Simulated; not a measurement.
## GdCu (Pm-3m): couplings from the magnetic force theorem

Geometry: a structure as deposited in COD, repeated to hold the magnetic orders; nothing is relaxed.

Functional, mesh and filling: PBE, 9×9×5 k mesh, Fermi–Dirac smearing of 0.1 eV. PAW means the program on its default frozen-core files. Site moments are integrated in spheres about the atoms.

The run was typed so:

```yaml
crystal:
  lattice:
    - [3.502, 0.0, 0.0]
    - [0.0, 3.502, 0.0]
    - [0.0, 0.0, 7.004]
  atoms:
    - { symbol: Gd, position: [0.5, 0.5, 0.25], spin: 7.0 }
    - { symbol: Gd, position: [0.5, 0.5, 0.75], spin: -7.0 }
    - { symbol: Cu, position: [0.0, 0.0, 0.0] }
    - { symbol: Cu, position: [0.0, 0.0, 0.5] }
magnetization:
  spin_polarized: true
kpoints:
  mp_grid: { grid: [9, 9, 5] }
scf:
  occupations: { method: fermi_dirac, width: 0.1 }
  lower_state_search: "off"
hamiltonian:
  xc: pbe
  pseudopotentials: { kind: paw }
output:
  eigenvalues: false
  eigenstates:
    nscf_kmesh: { grid: [9, 9, 5] }
    top_band: c63
    exchange_couplings: { magnetic: [{ species: Gd }] }
```

Command: `dft run input.yaml --threads 2 --pin off --max-ram 6144MiB --backend cpu --events-out ev --progress --plain --runs-dir out`

Site moments (μB): Gd1 6.98, Gd2 -6.98, Cu3 0.00, Cu4 0.00. Cell moment 0.00 μB.

Couplings come from the force theorem (directions of the magnetic atoms constrained, all else relaxed) on a 9×9×5 mesh, with E = −Σ J e_i·e_j over ordered pairs of unit vectors, so positive J favours parallel moments.

| pair | count | J PAW (meV) |
| --- | --- | --- |
| Gd1–Gd at 3.50 Å, set 1 | 4 | -0.89 |
| Gd1–Gd at 3.50 Å, set 2 | 2 | -1.28 |
| Gd1–Gd at 4.95 Å, set 1 | 4 | -0.26 |
| Gd1–Gd at 4.95 Å, set 2 | 8 | -0.28 |
| Gd1–Gd at 6.07 Å | 8 | +1.02 |
| Gd1–Gd at 7.00 Å, set 1 | 4 | +0.52 |
| Gd1–Gd at 7.00 Å, set 2 | 2 | +0.54 |
| Gd1–Gd at 7.83 Å, set 1 | 16 | -0.05 |
| Gd1–Gd at 7.83 Å, set 2 | 8 | -0.03 |
| Gd1–Gd at 8.58 Å, set 1 | 8 | -0.17 |
| Gd1–Gd at 8.58 Å, set 2 | 16 | -0.20 |
| Gd1–Gd at 9.91 Å, set 1 | 4 | +0.04 |
| Gd1–Gd at 9.91 Å, set 2 | 8 | +0.01 |

Pairs at one distance with different couplings are listed as sets.

The program reports that this state isn't the lowest of its own couplings. The gain of the softest rotation is smaller than what its band sum leaves out of a whole turn, though, so more bands could change its sign.

The couplings come from one mesh, and their convergence in k wasn't tested.

Without U a semilocal functional puts the f levels too near the Fermi level, which can change moments and the order of magnetic states; site and cell moments are spin moments. The runs typed with the search for lower states off end where their start leads. Spin–orbit coupling is left out although heavy atoms are present. With open f shells a run can end in a state that isn't the lowest. These are results for the start and cell typed. The real compound can order otherwise, in a larger cell, or not at all, since semilocal functionals at zero temperature often overstate magnetism.

Time and hardware: the run behind this (4 atoms in its input) took 8.7 min of wall time on 2 threads of Arm Neoverse V1, with a peak memory of 1.8 GiB. The host was shared, and the program was a development build.
